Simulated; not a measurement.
YCu, DFT, r2SCAN, PAW with the program's default frozen-core files, scalar-relativistic, run on 1 thread of Arm Neoverse V1 on a shared host.

The cell is the one relaxed in the Materials Project (mp-712), not relaxed further here; entries there can be hypothetical. The listed cell was then made from it by scaling, straining or moving an atom.

Command: `dft run input.yaml --threads 1 --pin off --max-ram 2048MiB --backend cpu --events-out ev --progress --plain --runs-dir out`

```yaml
crystal:
  lattice:
    - [3.45811539, 0.0, 0.0]
    - [0.0, 3.45811539, 0.0]
    - [0.0, 0.0, 3.45811539]
  atoms:
    - { symbol: "Y", position: [0.0, 0.0, 0.05783497] }
    - { symbol: Cu, position: [0.5, 0.5, 0.5] }
kpoints:
  mp_grid: { grid: [11, 11, 11] }
scf:
  occupations: { method: fermi_dirac, width: 0.03 }
hamiltonian:
  xc: r2scan
  pseudopotentials: { kind: paw }
output:
  forces: true
  stress: true
  eigenvalues: true
  efg: { contact_densities: true }
  write_density: true
  write_potential: true
  elf: true
  volumetric_format: npy
```

(1) How large is the problem that the program sets up?

(2) About how long does it take?

(3) And the same cell and mesh by LAPW (all electrons), asked for forces, stress, eigenvalues, on the same hardware?

(4) And the same cell and mesh by all-electron PAW (datasets made for this crystal), asked for forces, stress, eigenvalues, efg, on the same hardware?

## Answers

(1) 126 irreducible k-points, 1021 plane waves at Γ, 19 bands.

(2) 35 s of wall time for 9 SCF iterations. Times on shared machines scatter by tens of per cent.

(3) 68 s.

(4) 47 s.
